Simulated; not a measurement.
CaCl₂ — ³⁷Cl nuclear quadrupole resonance

Cell: a COD entry whose atoms were relaxed with PBE, the cell held.

```xyz
6
Lattice="6.2400 0.0000 0.0000 0.0000 6.4300 0.0000 0.0000 0.0000 4.2000" Properties=species:S:1:pos:R:3 pbc="T T T"
Ca    0.0000    0.0000    0.0000
Ca    3.1200    3.2150    2.1000
Cl    1.7354    2.1176    0.0000
Cl    4.5046    4.3124    0.0000
Cl    4.8554    1.0974    2.1000
Cl    1.3846    5.3326    2.1000
```

Atoms are numbered from 1 in the order listed; like atoms form one site, named after its first atom.

The numbers come from a DFT calculation (PBE, plane waves and PAW, scalar-relativistic, 420 eV cutoff, Γ-centred 5×5×7 k-points, Fermi–Dirac smearing 0.02 eV).

³⁷Cl: I = 3/2, Q = -63.93 mb (year-2017 value). Static lattice, zero field.

Problem. At which frequencies do the ³⁷Cl NQR lines lie?

Solution. For I = 3/2 there is one line, ν = (|C_Q|/2)(1 + η²/3)^½.

| site | atoms | V_zz (10²¹ V/m²) | C_Q (MHz) | η | line frequencies (MHz) |
| --- | --- | --- | --- | --- | --- |
| Cl | 3, 4, 5, 6 | -5.17 | 7.99 | 0.39 | 4.10 |

Problem. And for ³⁵Cl (I = 3/2, Q = -81.12 mb) on Cl?

Solution. C_Q scales with Q to 10.1 MHz, with lines at 5.20 MHz.

At Cl V_zz stands upright on the plane through its three neighbours (within 1°).

Cost: the run behind this (6 atoms in its input) took 33 s of wall time on one thread of Arm Neoverse V1. The command was `dft run input.yaml --threads 1 --pin off --max-ram 2560MiB --backend cpu --events-out ev --progress --plain --runs-dir out`. The host was shared, so the time is rough. The program was a development build.
